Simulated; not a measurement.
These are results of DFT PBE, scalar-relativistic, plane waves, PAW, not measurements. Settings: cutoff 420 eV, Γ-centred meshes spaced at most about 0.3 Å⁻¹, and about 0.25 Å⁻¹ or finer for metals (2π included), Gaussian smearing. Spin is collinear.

These are static total energies at zero pressure.

Compare these two cells of MnSe, each relaxed at this level.

A. (parallel moments up to 4.2 μB)

```xyz
2
Lattice="0.0000 2.6909 2.6909 2.6909 0.0000 2.6909 2.6909 2.6909 0.0000" Properties=species:S:1:pos:R:3 pbc="T T T"
Mn    0.0000    0.0000    0.0000
Se    2.6909    2.6909    2.6909
```

B. (opposed moments near 4.1 μB on the magnetic atoms; signs in the order of the file + − 0 0)

```xyz
4
Lattice="4.1720 0.0000 0.0000 -2.0860 3.6131 0.0000 0.0000 0.0000 6.6430" Properties=species:S:1:pos:R:3 pbc="T T T"
Mn    0.0000    0.0000    3.3305
Mn    2.0860    1.2044    0.0090
Se    0.0000    0.0000    5.8103
Se    2.0860    1.2044    2.4888
```

Question: Which is lower in energy, and by how much?

Answer: B is lower, by 97 meV/atom. A has the rock salt type, space group Fm-3m (No. 225), 19.5 Å³/atom and no gap on its mesh; B has the wurtzite type, space group P6_3mc (No. 186), 25.0 Å³/atom and a gap of 0.88 eV. Counting Se atoms around Mn (those within 1.25 times the shortest such distance or 1.15 times the sum of covalent radii), A has Mn 6 and B has Mn 4. Their magnetic states differ too, which can make part of the margin. The lower one is the more open, so pressure narrows the difference. In A, around Mn lie 6 Se at 2.69 Å; Se has 6 Mn at 2.69 Å. In B, around Mn lie 4 Se at 2.48–2.55 Å; Se has 4 Mn at 2.48–2.55 Å. Origin: A, reached from a cell as deposited in COD, among other starts; B, reached from a Materials Project cell.

Kohn–Sham gaps at this level usually fall short of measured ones. No Hubbard U is applied to the 3d shell of Mn. Another magnetic order may lie lower.
